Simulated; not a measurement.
A 2-atom cell of MgS (F-43m) from a materials database at its r2SCAN geometry, run in a plane-wave code at 3 levels of theory. (Simulation; spin polarisation is off.)

The LDA input:
```yaml
crystal:
  lattice:
    - [0.0, 2.8308747667, 2.8308747667]
    - [2.8308747667, 0.0, 2.8308747667]
    - [2.8308747667, 2.8308747667, 0.0]
  atoms:
    - { symbol: Mg, position: [0.0, 0.0, 0.0] }
    - { symbol: S, position: [0.75, 0.75, 0.75] }
kpoints:
  mp_grid: { grid: [8, 8, 8] }
  band_path:
    path:
      - [0.0, 0.0, 0.0]
      - [-0.5, -0.5, 0.0]
      - [-0.375, -0.375, 0.25]
      - [-0.375, 0.0, 0.375]
      - [0.0, 0.0, 0.5]
      - [-0.5, -0.25, 0.25]
    npoints: 1
hamiltonian:
  xc: lda
scf:
  occupations: { method: fixed }
  n_extra_bands: 4
output:
  forces: true
  stress: true
  eigenvalues: true
```

Main results, then, where recorded, the levels near the gap in eV from the Fermi energy (columns number the bands from 0), one row a point of the path (Γ, X, U, K, L, W):
```
Crystal: 2 atoms, lattice volume = 45.372 Å³
Symmetry: 24 space group operations
Space group: F-43m (ITA 216)
```
```
Basis set: ecut = 420 eV, 893 PW (Γ)
k-points: 29 of 512 (time reversal used)
SCF converged after 6 iterations
Free energy (F): -2773.994128 eV
Fermi energy:    2.919069 eV
--- Stress (GPa, compression-positive) ---
       -2.068642       0.000000       0.000000
        0.000000      -2.068642       0.000000
        0.000000       0.000000      -2.068642
  P = ⅓ Tr σ = -2.0686 GPa (-20.686 kbar)
```
```tsv
band_4	band_5	band_6	band_7	band_8	band_9	band_10
-11.254	0.000	0.000	0.000	3.184	7.741	7.741
-10.323	-2.883	-1.054	-1.054	3.658	5.420	10.879
-10.337	-2.548	-1.925	-0.830	4.616	6.769	9.344
-10.337	-2.548	-1.925	-0.830	4.616	6.769	9.344
-10.551	-3.207	-0.333	-0.333	4.860	7.440	7.440
-10.314	-2.357	-1.880	-1.365	5.341	7.716	7.973
```

The LDA gap is direct at Γ: 3.18 eV.

r2SCAN. Against the first input these blocks differ (the band path and keys that only write files left aside):
```yaml
hamiltonian:
  xc: r2scan
```

```
Basis set: ecut = 500 eV, 1139 PW (Γ)
k-points: 29 of 512 (time reversal used)
SCF converged after 6 iterations
Free energy (F): -2835.513244 eV
Fermi energy:    2.837501 eV
--- Stress (GPa, compression-positive) ---
        0.008261       0.000000       0.000000
        0.000000       0.008261       0.000000
        0.000000       0.000000       0.008261
  P = ⅓ Tr σ = 0.0083 GPa (0.083 kbar)
```
```tsv
band_4	band_5	band_6	band_7	band_8	band_9	band_10
-11.739	0.000	0.000	0.000	4.142	8.581	8.581
-10.810	-2.815	-1.045	-1.045	4.318	6.260	12.146
-10.824	-2.470	-1.891	-0.821	5.309	7.609	10.357
-10.824	-2.470	-1.891	-0.821	5.309	7.609	10.357
-11.038	-3.143	-0.329	-0.329	5.802	8.195	8.195
-10.801	-2.267	-1.861	-1.327	5.983	8.706	8.776
```

With r2SCAN the gap is 4.14 eV and direct, at Γ. The mean stress is close to zero (0.01 GPa).

r2SCAN0. Against the first input these blocks differ (the band path and keys that only write files left aside):
```yaml
kpoints:
  mp_grid: { grid: [6, 6, 6] }
hamiltonian:
  xc: r2scan0
```

```
Basis set: ecut = 500 eV, 1139 PW (Γ)
k-points: 16 of 216 (time reversal used)
hybrid outer 1: dexx = +8.711e-4 eV, tail = 1.74e-5 eV
hybrid outer 2: dexx = +5.401e-8 eV, tail = 2.32e-8 eV, Δε = 1.92e-3 eV
hybrid SCF converged: 2 outer / 9 inner (+3 warm-up)
Free energy (F): -2835.156498 eV
Fermi energy:    1.852263 eV
--- Stress (GPa, compression-positive) ---
       -0.519161       0.000000       0.000000
        0.000000      -0.519161       0.000000
        0.000000       0.000000      -0.519161
  P = ⅓ Tr σ = -0.5192 GPa (-5.192 kbar)
```
```tsv
band_4	band_5	band_6	band_7	band_8	band_9	band_10
-12.760	0.000	0.000	0.000	5.597	10.343	10.343
-11.742	-3.094	-1.153	-1.153	5.804	7.871	13.988
-11.757	-2.713	-2.074	-0.906	6.850	9.296	12.189
-11.757	-2.713	-2.074	-0.906	6.850	9.296	12.189
-11.991	-3.456	-0.366	-0.366	7.373	9.920	9.920
-11.733	-2.489	-2.047	-1.450	7.557	10.463	10.528
```

The r2SCAN0 gap is direct at Γ: 5.60 eV. At this geometry r2SCAN0 finds -0.5 GPa, compression counted positive: its own equilibrium volume is smaller. The stress of a hybrid is loosely converged here.

The hybrids run on coarser meshes, which limits their stresses and small splittings of levels.

Totals of different functionals can't be compared.

The meshes of the hybrids are coarse, so their gaps aren't converged to the digits shown.

Timing: 6 timed runs behind this (inputs of 2 atoms) took 0.87 to 29 s of wall time each (median 2.2 s), on 2 threads of Arm Neoverse V2. Among them: LDA single point, 0.87 s; r2SCAN single point, 2.2 s; r2SCAN relaxation, 4.9 s; r2SCAN0 single point, 29 s. Launch command: `dft run input.yaml --threads 2 --pin off --max-ram 2211MiB --backend cpu --events-out ev --progress --plain --runs-dir out`. Each time covers all that its run computed. The hosts were shared with other jobs. The program was a development build.
